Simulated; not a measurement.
Input and command of a calculation (plane waves; scalar-relativistic PAW potentials unless the input names others):

```yaml
crystal:
  lattice:
    - [0.0, 2.6835355781, 2.9518891359]
    - [2.6835355781, 0.0, 2.9518891359]
    - [2.6835355781, 2.6835355781, 0.0]
  atoms:
    - { symbol: In, position: [0.0, 0.0, 0.0] }
    - { symbol: P, position: [0.5, 0.5, 0.5] }
basis:
  ecutwfc: 420
kpoints:
  mp_grid: { grid: [20, 20, 20] }
hamiltonian:
  xc: pbe
scf:
  occupations: { method: gaussian, width: 0.15 }
  max_iter: 5
output:
  forces: true
  eigenvalues: true
  stress: true
```

```bash
dft run input.yaml --threads 1 --pin off --max-ram 2560MiB --backend cpu --events-out ev --progress --plain --runs-dir out
```

Abridged log:
```
Pseudopotentials: kind: paw
Pseudopotential: In, paw, valence charge 13, recommended cutoff 420 eV (normal)
Pseudopotential: P, paw, valence charge 5, recommended cutoff 420 eV (normal)
Functional definition: PBE
Crystal: 2 atoms, lattice volume = 42.515 Å³
Basis set: ecut = 420 eV, 821 PW (Γ), exchange–correlation on 54×54×54 points (8 copies of the dense FFT grid, shifted against one another)
Bands: 13, of which v1, the nominal top of the filled ones, is band 9 counted from 1 (8 counted from 0)
Symmetry: 16 space group operations
Space group: I4/mmm (ITA 139), of the structure as read, at distance tolerance 3.5e-5 Å
k-points: 641 of 8000
Initial density: superposition of atomic densities (neutral atoms: chi_scale 0, normalization atom), corrected by the library's trained network
Initial wavefunctions: pseudopotential atomic-orbital guess
Functional: x = pbe(κ = 0.804, μ = 0.21951497), c = pbe(β = 0.06672455)
SCF iter   1: F=—  HF=-6353.449668 eV  |F-HF|=—  |Δ(HF+E_count)|=         —  Δρ=2.55e-3  dr2=5.61e-3  ethr=1.77e-3  ⟨swp⟩=5.7  Hψ=51434  notcnv=0
SCF iter   2: F=—  HF=-6353.447480 eV  |F-HF|=—  |Δ(HF+E_count)|=   2.19e-3  Δρ=1.45e-3  dr2=1.45e-3  ethr=3.12e-5  ⟨swp⟩=2.6  Hψ=19169  notcnv=0
SCF iter   3: F=—  HF=-6353.447183 eV  |F-HF|=—  |Δ(HF+E_count)|=   2.97e-4  Δρ=4.70e-4  dr2=1.19e-4  ethr=8.03e-6  ⟨swp⟩=4.6  Hψ=50006  notcnv=0
SCF iter   4: F=—  HF=-6353.447185 eV  |F-HF|=—  |Δ(HF+E_count)|=   2.07e-6  Δρ=2.41e-4  dr2=1.82e-5  ethr=6.63e-7  ⟨swp⟩=3.0  Hψ=38617  notcnv=0
SCF iter   5: F=—  HF=-6353.447197 eV  |F-HF|=—  |Δ(HF+E_count)|=   1.16e-5  Δρ=7.77e-5  dr2=2.29e-6  ethr=1.01e-7  ⟨swp⟩=2.2  Hψ=35819  notcnv=0
```

Problem. What should be changed?

Solution. The fault is too few SCF iterations (scf.max_iter: not typed → 5, the first being the value of the sound run). Setting it back cures it. The log, from which this was withheld above, says: «Error: did not converge after 5 iterations: dr2 = 2.29e-6 (threshold 1.00e-7), under the density mixer `msr1`, which `scf.mixing.algorithm: auto` chose by the deck's other keys (type `scf.mixing.algorithm: msr1` to keep it); raise `scf.max_iter`, which need not help a stalled SCF, or adjust the mixing (`scf.mixing`) or, under a smearing, its width (`scf.occupations.width` …» The run stopped without converging. A reference run from the same start on usual settings converged with pressure 1.23 GPa, largest force 0.000 eV/Å, no gap on the mesh.

It took 22 s on 1 thread of Arm Neoverse V1, on a shared host, peak memory 0.53 GiB.